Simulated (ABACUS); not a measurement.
CeC2:

```xyz
3
Lattice="-1.9375 1.9375 3.2385 1.9375 -1.9375 3.2385 1.9375 1.9375 -3.2385" Properties=species:S:1:pos:R:3 pbc="T T T"
Ce    0.0000    0.0000    0.0000
C     0.0000    0.0000    3.8791
C     0.0000    0.0000    2.5979
```

| Item | Value |
| --- | --- |
| Program | ABACUS 3.10.1 |
| Task | single point |
| Functional | PBE |
| Potentials or basis | PseudoDojo NC SR 0.4.1 PBE standard, lanthanides 3+ (f in core) |
| Cutoff | 1116 eV |
| Density cutoff | 4463 eV |
| Basis | plane waves |
| k mesh | 10 × 10 × 10 |
| Occupations | fermi-dirac, width 0.05 eV |
| Spin | collinear spin, ferromagnetic start |
| Starting moments | [1.0, 1.0, 1.0] μB |

On this cell: largest force 0.583 eV/Å; net moment 0.00 μB per cell; band gap on the k mesh none (metal or under the smearing width).

The same run follows on a disturbed copy (atoms moved at random, drawn with an rms of 0.05 Å):

```
CELL_PARAMETERS angstrom
-1.93750 1.93750 3.23850
1.93750 -1.93750 3.23850
1.93750 1.93750 -3.23850
ATOMIC_POSITIONS crystal
Ce 0.01955 0.02383 0.02846
C 0.60292 0.60232 0.00149
C 0.40949 0.40650 0.01556
```

**Question.** What does the disturbed cell give?

**Answer.** The energy (extrapolated to zero smearing) moves by +9.5 meV/atom; largest force 1.219 eV/Å; net moment 0.00 μB per cell; band gap on the k mesh none (metal or under the smearing width).

Forces on the atoms (eV/Å):
```
Ce  -0.344 -0.186 -0.435
C    0.258  0.212 -0.781
C    0.086 -0.027  1.216
```

Caveats: the magnetic or orbital state may not be the lowest; all typed moments are zero, and the program then starts from 1 μB on every atom; there are fewer bands than atomic start orbitals, so a level may be missed at k points of high symmetry; spin-orbit coupling is left out, which moves the levels of the heavy elements; the 4f electrons are frozen in the core as for a trivalent ion, so they carry no moment and show no levels.

Of two timed runs behind this (PBE single point; inputs of 3 atoms), the shorter needed 58 s of wall time and the longer 4.7 min, on 4 MPI ranks of Intel Xeon Platinum 8488C (Sapphire Rapids). Launch command: `OMP_NUM_THREADS=1 mpirun -np 4 abacus > log`. The hosts were shared with other jobs, which can slow a run.
